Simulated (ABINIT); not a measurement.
# BaTe: equation of state with PBE

BaTe:

```
Ba Te
1.0
     0.00000    3.41000    3.41000
     3.41000    0.00000    3.41000
     3.41000    3.41000    0.00000
Ba Te
1 1
Cartesian
  0.0000 0.0000 0.0000
  3.4100 3.4100 3.4100
```

- Program: ABINIT 10.8.3 (patched build)
- Task: equation of state
- Functional: PBE
- Potentials or basis: JTH PAW PBE v2.0
- Cutoff: 408 eV
- k mesh: 7 × 7 × 7
- Occupations: fermi-dirac, width 0.05 eV
- Spin: no spin polarisation

```yaml
Equilibrium_volume: "44.43 Å³/atom (rough: see the caveat)"
Bulk_modulus: 28 GPa (rough)
```

Energy against volume, from the lowest point:
| volume (Å³/atom) | energy (meV/atom) |
| --- | --- |
| 37.273 | 126.10 |
| 38.066 | 92.84 |
| 38.859 | 65.23 |
| 39.652 | 42.57 |
| 40.445 | 24.42 |
| 41.238 | 10.36 |
| 42.031 | 0.00 |

It took 83 s on 1 thread of Arm Neoverse V1 (shared host), peak memory 0.15 GiB.

Caveat: pressures at fixed basis lie under the slope of the energies; this set's barium file shifts pressures by 1.5 GPa and gaps by 0.1 eV against other sets; the minimum lies near or beyond the end of the volumes run. The run has no spin-orbit coupling, so splittings on Ba, Te are missing.
